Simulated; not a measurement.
## ScRu: strain energy, fitted

ScRu, Pm-3m, a = 3.167 Å. The structure is a Materials Project entry; whether it is the stable form wasn't checked. The program: PBEsol, PAW, 420 eV, Γ-centred 14×14×14 mesh on 2 atoms, Gaussian smearing 0.10 eV; no spin polarisation. Series: biaxial strain in the a-b plane, c and atoms relaxed; x is the strain in per cent. y is the free energy over the unstrained cell, V0 = 15.875 Å³/atom.

| x (%) | y (meV/atom) |
| --- | --- |
| -6.0 | ? |
| -4.0 | 47.04 |
| -2.0 | 11.52 |
| 0.0 | 0.00 |
| 2.0 | 10.79 |
| 4.0 | 41.67 |
| 6.0 | 90.33 |

**Question.** Fit y = c2 x² + c3 x³ to the other rows, turn c2 into a modulus, and predict the missing energy.

**Answer.** Least squares on the rows shown. y = 2.7700 x² − 0.043251 x³. In eV per unit strain² c2 is 27.70; M is the biaxial modulus (E = M V0 ε²): 27.70 × 160.2 / (15.875) = 280 GPa. At x = -6.0 the fit asked for gives 109.06 meV/atom. The run gave 106.35 meV/atom, so the fit is 2.71 meV/atom too high, 2.5 % of the span of the series, against an rms of 0.08 meV/atom on the fitted rows. The row lies outside the fitted range. With a term in x⁴ added, a fit to the same known rows predicts 108.42 meV/atom, which recovers part of the miss; the known rows don't hold the rest.

Wall time of the runs with 2 atoms in the input, where recorded: PBEsol single point, 3.5 s; PBEsol cell relaxation (6 runs), 30 to 36 s each. They ran on one thread (processor not recorded). The times give a sense of scale, and aren't a controlled comparison. The program was a development build.
